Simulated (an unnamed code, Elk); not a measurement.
## Deep levels in Zn

```
Zn
1.0
     2.66480    0.00000    0.00000
    -1.33240    2.30778    0.00000
     0.00000    0.00000    4.94670
Zn
2
Direct
  0.33333 0.66667 0.25000
  0.66667 0.33333 0.75000
```

Atoms are numbered in the order listed.

The conventional cell has a = 2.665 Å, b = 2.665 Å, c = 4.947 Å, α = 90.00°, β = 90.00°, γ = 120.00°. Around Zn (atom 1) lie 12 Zn at 2.66 to 2.91 Å.

The cell is COD entry 9008522, as deposited and not checked against the literature; nothing was relaxed.

All numbers below come from DFT, PBE, all-electron APW+lo, Dirac cores, scalar-relativistic bands in Elk 11.2.3 with local patches.

The runs use a Γ-centred 12×12×6 k mesh, Fermi–Dirac smearing of 0.0816 eV, R·Kmax = 8 on the mean sphere radius, lmax = 10, no spin polarisation; the unnamed code's LAPW agrees with Elk's plain run of this crystal in finding no gap (where the two part, Elk's levels and gaps are left out).

Levels are Kohn–Sham eigenvalues in eV below the Fermi level. Cores are solved by the Dirac equation on point nuclei, without Breit or QED terms; the bands are scalar-relativistic. These are initial-state values: measured binding energies are usually larger (except deep s levels of the heaviest atoms), while splittings and shifts carry over better.

Zn1 (sphere radius 2.32 bohr, 28.77 e inside): 1s 9520.9, 2s 1155.49, 2p1/2 1017.26, 2p3/2 993.39, 3s 126.64

Question: What are the spin–orbit splittings of the core shells of Zn1?

Answer: 2p 23.9 eV.

Shifts from these values (positive: deeper below the Fermi level) under changes of the run:

| change | Zn1 1s (eV) | Zn1 3s (eV) |
| --- | --- | --- |
| volume scaled by 0.97 | +0.06 | +0.07 |
| functional PBEsol | -8.54 | -0.37 |
| functional LDA | ? | ? |
| volume scaled by 1.03 | -0.06 | -0.07 |
| volume scaled by 0.96 | +0.08 | +0.10 |
| volume scaled by 0.99 | +0.02 | +0.02 |
| volume scaled by 1.02 | -0.04 | -0.05 |
| volume scaled by 1.06 | -0.11 | -0.13 |
| volume scaled by 0.94 | +0.12 | +0.15 |
| volume scaled by 0.98 | +0.04 | +0.05 |
| volume scaled by 1.01 | -0.02 | -0.02 |
| volume scaled by 1.04 | -0.08 | -0.09 |

Question: Fill in "Zn1 1s (eV)" for the row "functional LDA".

Answer: -18.74.

Question: Fill in "Zn1 3s (eV)" for the row "functional LDA".

Answer: -0.86.

Wall times with 2 atoms in the input: unnamed code, 33 s, on one thread of Arm Neoverse N1 or Intel Xeon Platinum 8488C (Sapphire Rapids), where recorded. Time covers all that its run computed. Some hosts were shared with other jobs. The unnamed code was a development build.
